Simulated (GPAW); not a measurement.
Runs of GPAW 26.7.0 on BN. It takes space group P6_3mc (No. 186, hexagonal). Conventional cell: a = 2.554 Å, b = 2.554 Å, c = 4.227 Å, α = 90.00°, β = 90.00°, γ = 120.00°. Around N (site symmetry 3m) lie 4 B at 1.57 to 1.58 Å. Around B (site symmetry 3m) lie 4 N at 1.57 to 1.58 Å. Measurements of this composition are mostly on another form, of space group No. 194.

```csv
task,level,potentials or basis,cell,k mesh,cutoff (eV),smearing,optimizer,fmax,max steps,older calculator (legacy_gpaw),grid spacing,gap on the mesh (eV),pressure (GPa),relaxed volume (Å³/atom),largest force (eV/Å)
relaxation of cell and atoms,SCAN,"GPAW PAW data sets (gpaw-data 1.2.1), pw",relaxed,8 × 8 × 5,800,fermi-dirac 0.05 eV,BFGS,0.01 eV/Å,40,-,-,(b),0.0,5.85,-
relaxation of cell and atoms,RPBE,"the program's PAW data sets (release 1.2.1) made for this functional, pw",relaxed,8 × 8 × 5,800,fermi-dirac 0.05 eV,BFGS,0.02 eV/Å,100,-,-,(a),0.1,6.04,0.01
single point,PBE,"GPAW PAW data sets (gpaw-data 1.2.1), pw",as given,12 × 12 × 6,800,fermi-dirac 0.05 eV,-,-,-,-,-,5.20,-1.2,-,0.02
single point,PBEsol,"PAW data sets generated in the run's folder for this functional, pw",as given,12 × 12 × 6,800,gaussian 0.02 eV,-,-,-,-,-,4.98,(c),-,0.01
ts,PBE+TS,"GPAW PAW data sets (gpaw-data 1.2.1), fd",as given,12 × 12 × 6,-,fermi-dirac 0.05 eV,-,-,-,yes,0.16 Å,5.23,-,-,0.02
single point,RPBE,"the program's PAW data sets (release 1.2.1) made for this functional, pw",as given,12 × 12 × 6,800,gaussian 0.1 eV,-,-,-,-,-,5.28,4.6,-,0.01
```

Alike in all rows: no spin polarisation.

Estimate the missing entries.

(a) 5.63; (b) 6.03; (c) -7.1.

Caveats: the real-space grid changes only in steps as the cell moves (some runs); an odd mesh through Γ misses points on the zone boundary, where band edges often lie (some runs); the PAW data sets were made with another functional, which shifts forces and pressure a little (some runs); the real-space grid adds noise to forces (some runs).

Not every run made on this cell is shown here.

Run times: 6 timed runs behind this (inputs of 4 atoms) took 45 s to 13 min of wall time each (median 56 s), on one thread of Arm Neoverse V1 or Intel Xeon Platinum 8259CL (Skylake/Cascade Lake). Of these: PBEsol single point, 45 s; RPBE single point, 47 s; PBE single point, 54 s; RPBE cell relaxation, 58 s; SCAN cell relaxation, 13 min. This isn't a like-for-like benchmark. The hosts were shared with other jobs, which can slow a run.
